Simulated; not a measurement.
Input and command of a plane-wave DFT calculation:

```yaml
crystal:
  lattice:
    - [3.897, 0.0, 0.0]
    - [0.0, 3.897, 0.0]
    - [0.0, 0.0, 3.897]
  atoms:
    - { symbol: Mn, position: [0.0, 0.0, 0.0], spin: 4.44 }
    - { symbol: Pt, position: [0.0, 0.5, 0.5], spin: 0.21 }
    - { symbol: Pt, position: [0.5, 0.0, 0.5], spin: 0.21 }
    - { symbol: Pt, position: [0.5, 0.5, 0.0], spin: 0.21 }
basis:
  ecutwfc: 420
kpoints:
  mp_grid: { grid: [12, 12, 12] }
hamiltonian:
  xc: pbe
scf:
  occupations: { method: gaussian, width: 0.1 }
output:
  forces: true
  stress: true
  eigenvalues: true
  populations: true
magnetization:
  spin_polarized: true
relax:
  adjacent_minimum: "off"
  f_tol: 0.01
  max_steps: 60
  cell: { stress_tol: 0.05 }
```

```bash
dft run input.yaml --threads 1 --pin off --max-ram 2560MiB --backend cpu --events-out ev --progress --plain --runs-dir out
```

Processor: Arm Neoverse V2, 1 thread, on a host shared with other jobs.

How long does it run, and how much memory does it take?

About 2.3 min on 1 thread of Arm Neoverse V2, with other jobs on the host, peak memory 0.58 GiB. It solves 45 bands at 84 k points (the mesh reduced by symmetry) with about 1213 plane waves (on the last cell), in 49 SCF iterations over 5 ionic steps.
